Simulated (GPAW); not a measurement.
Crystal: MnO.

```
Mn O
1.0
     0.00000    2.22391    2.22391
     2.22391    0.00000    2.22391
     2.22391    2.22391    0.00000
Mn O
1 1
Direct
  0.00000 0.00000 0.00000
  0.50000 0.50000 0.50000
```

The cell is a database's computed one.

- Program: GPAW 26.7.0
- Task: relaxation of cell and atoms
- Functional: PBEsol
- Potentials or basis: PAW data sets generated in the run's folder for this functional
- Cutoff: 800 eV
- Basis: pw
- k mesh: 9 × 9 × 9
- Occupations: fermi-dirac, width 0.05 eV
- Spin: collinear spin, ferromagnetic start
- Starting moments: [4.0, 0.0] μB

At the start: pressure -6.3 GPa; volume 11.00 Å³/atom.

Question: How do energy, volume and symmetry change on relaxing?

Answer: Over 4 steps the energy falls by 10.2 meV/atom and the volume is 10.47 Å³/atom (-4.8 %); space group Fm-3m (No. 225, to 0.05 Å); moment 4.60 μB per cell.

Step by step:
```csv
step,energy change (eV),largest force (eV/Å),pressure (GPa),volume (Å³)
1,0.0000,0.0000,-6.28,22.00
2,-0.0070,0.0000,-5.29,21.80
3,-0.0198,0.0000,0.86,20.80
4,-0.0204,0.0000,-0.06,20.93
```

Final structure:
```yaml
crystal:
  lattice:
    - [0.00000, 2.18739, 2.18739]
    - [2.18739, 0.00000, 2.18739]
    - [2.18739, 2.18739, 0.00000]
  atoms:
    - { symbol: Mn, position: [0.00000, 0.00000, 0.00000] }
    - { symbol: O, position: [0.50000, 0.50000, 0.50000] }
```

Caveat: each step starts from the last one's moments, so a moment once lost doesn't come back; the real-space grid changes only in steps as the cell moves; a cell with one magnetic atom can't hold antiferromagnetic order, which such compounds often take.

The PBEsol cell relaxation behind this (2 atoms in its input) took 2.8 min (wall time) on one thread of Intel Xeon Platinum 8375C (Ice Lake). The host was shared, so the time is rough.
